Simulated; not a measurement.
Al2O3, 10 atoms in the cell. The structure is trigonal, space group R-3 (No. 148). Conventional cell: a = 4.798 Å, b = 4.798 Å, c = 13.388 Å, α = 90.00°, β = 90.00°, γ = 120.00°. Around Al (site symmetry 3) lie 6 O at 1.83 to 2.00 Å. Al (site symmetry -3) has 6 O at 1.92 Å as nearest neighbours. Around Al (site symmetry -3) lie 6 O at 1.91 Å. Around O (site symmetry 1) lie 4 Al at 1.83 to 2.00 Å. Measurements of this composition are mostly on another form, of space group No. 167.

```yaml
Program: an electronic-structure code
Task: relaxation of cell and atoms
Functional: LDA
Potentials_or_basis: built-in PAW
Cutoff: "420 eV (not typed: the program's choice for these potentials)"
k_mesh: 7 × 7 × 7
Occupations: fermi-dirac, width 0.05 eV
Spin: no spin polarisation
```

Potentials or basis: built-in PAW.

Launch:

```bash
$ dft run input.yaml --threads 4 --pin off --max-ram 11264MiB --backend cpu --events-out ev --progress --plain --runs-dir out
```

Hardware: 4 threads of Intel(R) Xeon(R) Processor @ 2.50GHz (Skylake/Cascade Lake) (shared host).

Question: How long does it take, and how much memory?

Answer: Wall time 36 s on 4 threads of Intel(R) Xeon(R) Processor @ 2.50GHz (Skylake/Cascade Lake), on a shared host, peak memory 0.51 GiB. Counts: scf iterations 33, plane waves 1689, k points 60, bands 34, ion steps 7.
